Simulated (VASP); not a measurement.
Set up this calculation in VASP 6.6.1, as the native input.

```yaml
Task: single point
Functional: PBEsol
Potentials_or_basis: VASP PAW PBE potentials, release 64 (Co, Re)
Cutoff: 520 eV
k_mesh: 9 × 9 × 4
Occupations: gaussian, width 0.1 eV
Spin: collinear spin, typed start
Starting_moments: "[3.0, 0.0] μB"
Dipole_correction: no
Further_INCAR_settings: ALGO = Normal; EDIFF = 1e-07; NBANDS = 19
```

The structure of CoRe lies in POSCAR:

```
CoRe
1.0
    2.6833439384      0.0000000000      0.0000000000
   -1.3416719692      2.3238440178      0.0000000000
    0.0000000000      0.0000000000      4.1519930000
Co Re
1 1
Direct
    0.0000000000      0.0000000000      0.0000000000
    0.3333333300      0.6666666700      0.5000000000
```

The cell comes from a database or a generator and needn't be the stable form of this composition.

The input as run:

INCAR

```
SYSTEM = CoRe
PREC = Accurate ; ENCUT = 520
EDIFF = 1E-7 ; ISMEAR = 0
SIGMA = 0.1 ; LREAL = .False.
LASPH = .True. ; NELM = 150
ALGO = Normal ; ISIF = 2
LWAVE = .False. ; LCHARG = .False.
ISPIN = 2 ; MAGMOM = 3 0
LORBIT = 11 ; LMAXMIX = 4
GGA = PS ; NBANDS = 19
```

KPOINTS

```
Automatic mesh
0
Gamma
  9 9 4
  0 0 0
```

Potentials or basis: VASP PAW PBE potentials, release 64 (Co, Re).

Run with:

```bash
$ cat potpaw_PBE.64/Co/POTCAR potpaw_PBE.64/Re/POTCAR > POTCAR
$ mpirun -np 1 vasp_std > vasp.out
```

Results of the run:

The pressure is -12.3 GPa, the band gap on the k mesh is none (metal or under the smearing width) and the net moment is 0.51 μB per cell. The site moments are Co +0.55; Re -0.04 μB. The valence electrons inside the program's atomic spheres are Co 8.29; Re 6.15.

Caveat: the k mesh is coarse (spacing up to 0.38 Å⁻¹), so the values aren't converged; the PAW data sets were made with another functional, which shifts forces and pressure a little.

Run time: 30 s on 1 thread of Intel(R) Xeon(R) Platinum 8488C (Sapphire Rapids) (shared host), peak memory 0.17 GiB.
